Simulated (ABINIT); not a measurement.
# NbC (Niobocarbide) (Fm-3m) in ABINIT: further runs, part 2 of 2

ABINIT 10.8.3 (patched build).

## 4. Equation of state, AM05

run.abi

```
# Datasets: one volume each
ndtset 7
getwfk -1
scalecart1 3*0.9795861087
scalecart2 3*0.9864848297
scalecart3 3*0.9932883884
scalecart4 3*1.0000000000
scalecart5 3*1.0066227096
scalecart6 3*1.0131594038
scalecart7 3*1.0196128224

# Pseudopotentials
pp_dirpath "./"
pseudos "Nb.GGA_PBE-JTH.xml, C.GGA_PBE-JTH.xml"

# Structure
acell 5.9717819488 5.9717819488 5.9717819488
rprim
     0.0000000000     0.7071067812     0.7071067812
     0.7071067812     0.0000000000     0.7071067812
     0.7071067812     0.7071067812     0.0000000000
ntypat 2
znucl 41 6
natom 2
typat 1 2
xred
     0.0000000000     0.0000000000     0.0000000000
     0.5000000000     0.5000000000     0.5000000000

# Plane-wave basis
ecut 19.0
pawecutdg 38.0

# k points
kptopt 1
ngkpt 10 10 10
nshiftk 1
shiftk 0.0 0.0 0.0

# Exchange and correlation
ixc -120135

# Bands and occupations
nband 13
occopt 3
tsmear 0.00183747

# SCF cycle
nstep 100
tolvrs 1.0e-9

# Output
iomode 3
prtwf 1
prtden 0
prteig 0
prtebands 0
enunit 1
```

Potentials or basis: JTH PAW PBE v2.0.

On the command line:

```console
$ abinit run.abi > log 2>&1
```

run.abo:

```text
.Version 10.8.3 of ABINIT
 DATASET    1 : space group Fm -3 m (#225); Bravais cF (face-center cubic)
================================================================================
 Values of the parameters that define the memory need for DATASET  1.
     intxc =       0    ionmov =       0      iscf =      17    lmnmax =      18
     lnmax =       6     mgfft =      24  mpssoang =       3    mqgrid =    3001
     natom =       2  nloc_mem =       2    nspden =       1   nspinor =       1
    nsppol =       1      nsym =      48    n1xccc =       1    ntypat =       2
    occopt =       3   xclevel =       2
       mpw =         571          nfft =       13824          nkpt =          47
 PAW method is used; the additional fine FFT grid is defined by:
   mgfftf=        36    nfftf =     46656
================================================================================
================================================================================
[... 71 lines left out ...]
 DATASET    7 : space group Fm -3 m (#225); Bravais cF (face-center cubic)
================================================================================
 Values of the parameters that define the memory need for DATASET  7.
     intxc =       0    ionmov =       0      iscf =      17    lmnmax =      18
     lnmax =       6     mgfft =      24  mpssoang =       3    mqgrid =    3001
     natom =       2  nloc_mem =       2    nspden =       1   nspinor =       1
    nsppol =       1      nsym =      48    n1xccc =       1    ntypat =       2
    occopt =       3   xclevel =       2
       mpw =         643          nfft =       13824          nkpt =          47
 PAW method is used; the additional fine FFT grid is defined by:
   mgfftf=        36    nfftf =     46656
================================================================================
================================================================================

--------------------------------------------------------------------------------
------------- Echo of variables that govern the present computation ------------
--------------------------------------------------------------------------------
 -outvars: echo values of preprocessed input variables --------
            acell      5.9717819488E+00  5.9717819488E+00  5.9717819488E+00 Bohr
              amu      9.29063800E+01  1.20110000E+01
             ecut      1.90000000E+01 Hartree
           enunit           1
           getwfk          -1
              ixc     -120135
           jdtset        1    2    3    4    5    6    7
         kptrlatt       10    0    0      0   10    0      0    0   10
          kptrlen1     5.84987464E+01
          kptrlen2     5.89107230E+01
          kptrlen3     5.93170167E+01
          kptrlen4     5.97178195E+01
          kptrlen5     6.01133133E+01
          kptrlen6     6.05036704E+01
          kptrlen7     6.08890545E+01
            natom           2
            nband          13
           ndtset           7
            ngfft          24      24      24
          ngfftdg          36      36      36
             nkpt          47
            nstep         100
             nsym          48
           ntypat           2
           occopt           3
        pawecutdg      3.80000000E+01 Hartree
         pawxcdev           0
           prtden           0
        prtebands           0
           prteig           0
            rprim1     0.0000000000E+00  6.9267198023E-01  6.9267198023E-01
[... 45 lines left out ...]
            xcart4     0.0000000000E+00  0.0000000000E+00  0.0000000000E+00
                       4.2226875118E+00  4.2226875118E+00  4.2226875118E+00
            xcart5     0.0000000000E+00  0.0000000000E+00  0.0000000000E+00
                       4.2506531450E+00  4.2506531450E+00  4.2506531450E+00
            xcart6     0.0000000000E+00  0.0000000000E+00  0.0000000000E+00
                       4.2782555619E+00  4.2782555619E+00  4.2782555619E+00
            xcart7     0.0000000000E+00  0.0000000000E+00  0.0000000000E+00
                       4.3055063321E+00  4.3055063321E+00  4.3055063321E+00
             xred      0.0000000000E+00  0.0000000000E+00  0.0000000000E+00
                       5.0000000000E-01  5.0000000000E-01  5.0000000000E-01
            znucl       41.00000    6.00000

================================================================================

 chkinp: Checking input parameters for consistency, jdtset=   1.

 chkinp: Checking input parameters for consistency, jdtset=   2.
[... 36 lines left out ...]
 getcut: wavevector=  0.0000  0.0000  0.0000  ngfft=  36  36  36
         ecut(hartree)=     38.000   => boxcut(ratio)=   2.21768

 getcut : COMMENT -
  Note that boxcut > 2.2 ; recall that boxcut=Gcut(box)/Gcut(sphere) = 2
  is sufficient for exact treatment of convolution.
  Such a large boxcut is a waste : you could raise ecut
  e.g. ecut=   46.722023 Hartrees makes boxcut=2

--- Pseudopotential description ------------------------------------------------
- pspini: atom type   1  psp file is ./Nb.GGA_PBE-JTH.xml
 Pseudopotential format is: paw10
 basis_size (lnmax)=  6 (lmn_size= 18), orbitals=   0   0   1   1   2   2
 Spheres core radius: rc_sph= 2.22094190
 Shapefunction is BESSEL type: shapef(r,l)=aa(1,l)*jl(q(1,l)*r)+aa(2,l)*jl(q(2,l)*r)
 Radius for shape functions =  1.90969629
 Compensation charge density is not taken into account in XC energy/potential

- pspini: atom type   2  psp file is ./C.GGA_PBE-JTH.xml
 Pseudopotential format is: paw10
 basis_size (lnmax)=  4 (lmn_size=  8), orbitals=   0   0   1   1
 Spheres core radius: rc_sph= 1.50736703
 Shapefunction is SIN type: shapef(r)=[sin(pi*r/rshp)/(pi*r/rshp)]**2
 Radius for shape functions =  1.30052589
 Compensation charge density is not taken into account in XC energy/potential

   3.40575886E+02                                ecore*ucvol(ha*bohr**3)
--------------------------------------------------------------------------------

[... 172 lines left out ...]
 getcut: wavevector=  0.0000  0.0000  0.0000  ngfft=  36  36  36
         ecut(hartree)=     38.000   => boxcut(ratio)=   2.20217

 getcut : COMMENT -
  Note that boxcut > 2.2 ; recall that boxcut=Gcut(box)/Gcut(sphere) = 2
  is sufficient for exact treatment of convolution.
  Such a large boxcut is a waste : you could raise ecut
  e.g. ecut=   46.070832 Hartrees makes boxcut=2

--------------------------------------------------------------------------------

-inwffil : will read wavefunctions from disk file runo_DS1_WFK.nc

================================================================================
[... 1023 lines left out ...]
-Cartesian components of stress tensor (GPa)         [Pressure= -2.1392E+01 GPa]
- sigma(1 1)=  2.13917561E+01  sigma(3 2)=  0.00000000E+00
- sigma(2 2)=  2.13917561E+01  sigma(3 1)=  0.00000000E+00
- sigma(3 3)=  2.13917561E+01  sigma(2 1)=  0.00000000E+00

== END DATASET(S) ==============================================================
================================================================================

 -outvars: echo values of variables after computation  --------
            acell      5.9717819488E+00  5.9717819488E+00  5.9717819488E+00 Bohr
           etotal1    -6.3255872996E+01
           etotal2    -6.3257024924E+01
           etotal3    -6.3257428776E+01
           etotal4    -6.3257143893E+01
           etotal5    -6.3256253268E+01
           etotal6    -6.3254817290E+01
           etotal7    -6.3252883325E+01
            fcart1    -0.0000000000E+00 -0.0000000000E+00 -0.0000000000E+00
                      -0.0000000000E+00 -0.0000000000E+00 -0.0000000000E+00
            fcart2    -0.0000000000E+00 -0.0000000000E+00 -0.0000000000E+00
                      -0.0000000000E+00 -0.0000000000E+00 -0.0000000000E+00
            fcart3    -0.0000000000E+00 -0.0000000000E+00 -0.0000000000E+00
                      -0.0000000000E+00 -0.0000000000E+00 -0.0000000000E+00
            fcart4    -0.0000000000E+00 -0.0000000000E+00 -0.0000000000E+00
                      -0.0000000000E+00 -0.0000000000E+00 -0.0000000000E+00
            fcart5    -0.0000000000E+00 -0.0000000000E+00 -0.0000000000E+00
                      -0.0000000000E+00 -0.0000000000E+00 -0.0000000000E+00
[... 38 lines left out ...]
                       0.0000000000E+00  0.0000000000E+00  0.0000000000E+00
           xangst1     0.0000000000E+00  0.0000000000E+00  0.0000000000E+00
                       2.1889341377E+00  2.1889341377E+00  2.1889341377E+00
           xangst2     0.0000000000E+00  0.0000000000E+00  0.0000000000E+00
                       2.2043496747E+00  2.2043496747E+00  2.2043496747E+00
           xangst3     0.0000000000E+00  0.0000000000E+00  0.0000000000E+00
                       2.2195525668E+00  2.2195525668E+00  2.2195525668E+00
           xangst4     0.0000000000E+00  0.0000000000E+00  0.0000000000E+00
                       2.2345499985E+00  2.2345499985E+00  2.2345499985E+00
           xangst5     0.0000000000E+00  0.0000000000E+00  0.0000000000E+00
                       2.2493487742E+00  2.2493487742E+00  2.2493487742E+00
           xangst6     0.0000000000E+00  0.0000000000E+00  0.0000000000E+00
                       2.2639553443E+00  2.2639553443E+00  2.2639553443E+00
           xangst7     0.0000000000E+00  0.0000000000E+00  0.0000000000E+00
                       2.2783758308E+00  2.2783758308E+00  2.2783758308E+00
             xred      0.0000000000E+00  0.0000000000E+00  0.0000000000E+00
                       5.0000000000E-01  5.0000000000E-01  5.0000000000E-01
 Calculation completed.
```

Hardware: 1 thread of Arm Neoverse V1, shared host.

What came out:

```yaml
Equilibrium_volume: 10.95 Å³/atom
Bulk_modulus: 323 GPa
Pressure_derivative_of_the_bulk_modulus: 4.3
```

Energy against volume, from the lowest point:
```
volume (Å³/atom)  energy (meV/atom)
          10.488              21.17
          10.711               5.49
          10.934               0.00
          11.158               3.88
          11.381              15.99
          11.604              35.53
          11.827              61.84
```

Caveat: pressures at fixed basis lie under the slope of the energies; the PAW data sets were made with another functional, which shifts forces and pressure a little.

## 5. Equation of state, WC

run.abi: that of step 4 with these lines changed.

```diff
@@ -16,7 +16,7 @@
 # Structure
-acell 5.9717819488 5.9717819488 5.9717819488
+acell 3*1.0
 rprim
-     0.0000000000     0.7071067812     0.7071067812
-     0.7071067812     0.0000000000     0.7071067812
-     0.7071067812     0.7071067812     0.0000000000
+     0.0000000000     4.2226875118     4.2226875118
+     4.2226875118     0.0000000000     4.2226875118
+     4.2226875118     4.2226875118     0.0000000000
 ntypat 2
@@ -40,3 +40,3 @@
 # Exchange and correlation
-ixc -120135
+ixc 23
 
@@ -45,3 +45,3 @@
 occopt 3
-tsmear 0.00183747
+tsmear 0.05 eV
 
@@ -57,2 +57 @@
 prtebands 0
-enunit 1
```

On the command line:

```console
$ abinit run.abi > log 2>&1
```

Hardware: 1 thread of Arm Neoverse V1, shared host.

Results (log left out):

| Property | Result |
| --- | --- |
| Equilibrium volume | 11.05 Å³/atom |
| Bulk modulus | 318 GPa |
| Pressure derivative of the bulk modulus | 4.2 |

Energy against volume, from the lowest point:
| volume (Å³/atom) | energy (meV/atom) |
| --- | --- |
| 10.488 | 30.15 |
| 10.711 | 9.96 |
| 10.934 | 0.22 |
| 11.158 | 0.00 |
| 11.381 | 8.26 |
| 11.604 | 24.18 |
| 11.827 | 47.02 |

Caveat: pressures at fixed basis lie under the slope of the energies; the PAW data sets were made with another functional, which shifts forces and pressure a little.

## 6. Equation of state, PBE+D3(BJ)

run.abi: that of step 5 with these lines changed.

```diff
@@ -16,7 +16,7 @@
 # Structure
-acell 3*1.0
+acell 5.9717819488 5.9717819488 5.9717819488
 rprim
-     0.0000000000     4.2226875118     4.2226875118
-     4.2226875118     0.0000000000     4.2226875118
-     4.2226875118     4.2226875118     0.0000000000
+     0.0000000000     0.7071067812     0.7071067812
+     0.7071067812     0.0000000000     0.7071067812
+     0.7071067812     0.7071067812     0.0000000000
 ntypat 2
@@ -40,3 +40,4 @@
 # Exchange and correlation
-ixc 23
+ixc 11
+vdw_xc 7
 
@@ -57 +58,2 @@
 prtebands 0
+enunit 2
```

Potentials or basis: JTH PAW PBE v2.0.

On the command line:

```console
$ abinit run.abi > log 2>&1
```

It converged, with:

| Item | Value |
| --- | --- |
| Equilibrium volume | 11.00 Å³/atom |
| Bulk modulus | 316 GPa |
| Pressure derivative of the bulk modulus | 4.2 |

Energy against volume, from the lowest point:
```tsv
volume (Å³/atom)	energy (meV/atom)
10.488	25.11
10.711	7.47
10.934	0.00
11.158	1.85
11.381	11.96
11.604	29.52
11.827	53.83
```

Caveat: pressures at fixed basis lie under the slope of the energies.

## 7. The runs side by side

```csv
task,level,potentials or basis,cutoff (eV),dispersion computed by,fine-grid cutoff,V0 of scaled cells (Å³/atom),B0 (GPa)
equation of state,RPBE+D3(BJ),JTH PAW PBE v2.0,517,simple-dftd3 1.7.0,1034.03 eV,-,-
band structure,LDA-PZ,JTH PAW LDA v2.0,544,-,1088.46 eV,-,-
equation of state,AM05,JTH PAW PBE v2.0,517,-,1034.03 eV,10.95,323
equation of state,WC,JTH PAW PBE v2.0,517,-,1034.03 eV,11.05,318
equation of state,PBE+D3(BJ),JTH PAW PBE v2.0,517,-,1034.03 eV,11.00,316
```

Alike in all rows: no spin polarisation; cell as given; k mesh 10 × 10 × 10; smearing fermi-dirac 0.05 eV.

Caveats: pressures at fixed basis lie under the slope of the energies (some runs); the PAW data sets were made with another functional, which shifts forces and pressure a little (some runs); the minimum lies near or beyond the end of the volumes run (some runs).

Absolute energies hang on the potentials; compare differences alone.
